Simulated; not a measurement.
## Structure relaxation of BaNi2P4

Method: DFT PBE, scalar-relativistic, plane waves, PAW.

The start is a database structure of BaNi2P4, space group I4/mmm (No. 139).

Input of the last, converged step (default PAW datasets):

```yaml
crystal:
  lattice:
    - [-3.2656907027, 3.2656907027, 2.8824266793]
    - [3.2656907027, -3.2656907027, 2.8824266793]
    - [3.2656907027, 3.2656907027, -2.8824266793]
  atoms:
    - { symbol: Ba, position: [0.0, 0.0, 0.0] }
    - { symbol: Ni, position: [0.25, 0.75, 0.5] }
    - { symbol: Ni, position: [0.75, 0.25, 0.5] }
    - { symbol: P, position: [0.74285339, 0.5, 0.24285339] }
    - { symbol: P, position: [0.5, 0.74285339, 0.24285339] }
    - { symbol: P, position: [0.5, 0.25714661, 0.75714661] }
    - { symbol: P, position: [0.25714661, 0.5, 0.75714661] }
basis:
  ecutwfc: 420
kpoints:
  mp_grid: { grid: [10, 10, 10] }
hamiltonian:
  xc: pbe
scf:
  occupations: { method: gaussian, width: 0.1 }
output:
  forces: true
  stress: true
  eigenvalues: true
relax:
  adjacent_minimum: "off"
  f_tol: 0.01
  max_steps: 80
  cell: { stress_tol: 0.05 }
```

Launched as:

```bash
dft run input.yaml --threads 1 --pin off --max-ram 2560MiB --backend cpu --events-out ev --progress --plain --runs-dir out
```

It took 2.8 min on 1 thread of Arm Neoverse V1 (shared host), peak memory 0.66 GiB.

The program printed at the end:

```
SCF converged after 6 iterations
Free energy (F): -20656.554725 eV
Harris-Foulkes:  -20656.554725 eV  (|F-HF|=2.91e-11)
Internal energy: -20656.541343 eV  (E = F + TS)
E sigma→0 (E₀):  -20656.548034 eV
Entropy (-TS):   -0.013381 eV (-1.912 meV/atom)
Fermi energy:    11.043323 eV
--- Per-component energies (eV) ---
  E_band       = -772.653528
  E_kinetic    = 1025.578755
  E_local      = -11087.379510  (includes V_loc(G=0)·N_el)
  E_nonlocal   = 1461.903964
  E_hartree    = 4775.932169
  E_xc         = -588.775281
  E_vxc        = -604.427911  (∫ρ·V_xc dr)
  E_paw        = -10764.421652  (= ΣΔE_a)
  E_vpaw       = -1120.194834  (= ΣTr[D̂ρ^β])
  E_aug_tail   = 0.001009  (compensation charges beyond the density's cutoff)
  E_ewald      = -5479.380798
  E_smearing   = -0.013381  (= −TS)
  E_closure    =  0.000000  (closes the sum)
  Σ components = -20656.554725   (vs F -20656.554725, Δ=0.00e0)
--- Forces (eV/Å), atoms counted from 1 ---
  atom   1  Ba     0.00000000     0.00000000     0.00000000
  atom   2  Ni     0.00000000     0.00000000     0.00000000
  atom   3  Ni     0.00000000     0.00000000     0.00000000
  atom   4  P      0.00000000    -0.00556786     0.00000000
  atom   5  P     -0.00556786     0.00000000     0.00000000
  atom   6  P      0.00556786     0.00000000     0.00000000
  atom   7  P      0.00000000     0.00556786     0.00000000
  max |Σ_I F_I| component: 2.08e-17 eV/Å
--- Stress (GPa, compression-positive) ---
        0.023124       0.000000       0.000000
        0.000000       0.023124       0.000000
        0.000000       0.000000       0.018926
  P = ⅓ Tr σ = 0.0217 GPa (0.217 kbar)
--- Relaxed structure (3 steps of the walk, 3 accepted, 1 SCFs on fresh bases) ---
  F+E_penalty+E_count = -20656.55472459 eV   max|allowed force component| = 5.568e-3 eV/Å   (the final SCF, on the basis selected at the relaxed cell)
  cell:  # Å, volume = 125.0147 Å³
    - [-3.290350, 3.290350, 2.886803]
    - [3.290350, -3.290350, 2.886803]
    - [3.290350, 3.290350, -2.886803]
  atoms:
    - { symbol: Ba, position: [0.000000, 0.000000, 0.000000] }
    - { symbol: Ni, position: [0.250000, 0.75, 0.5] }
    - { symbol: Ni, position: [0.75, 0.250000, 0.5] }
    - { symbol: P, position: [0.742393, 0.5, 0.242393] }
    - { symbol: P, position: [0.5, 0.742393, 0.242393] }
    - { symbol: P, position: [0.5, 0.257607, 0.757607] }
    - { symbol: P, position: [0.257607, 0.5, 0.757607] }
```

Absolute energies hang on the potentials; compare differences alone.

The result has space group I4/mmm (No. 139). Ba has 8 P at 3.30 Å, 8 Ni at 3.59 Å and 8 P at 3.70 Å; Ni has 4 P at 2.23 Å; around P lie 2 Ni at 2.23 Å and 2 P at 2.26 Å.

Against the elements it lies at -0.70 eV/atom. The zero of energy is the elements' standard structures at the same level; no fitted shifts are applied.

The k mesh leaves about 4 meV/atom of noise in metals.

Symmetry constrained the relaxation, so the result can be a saddle point.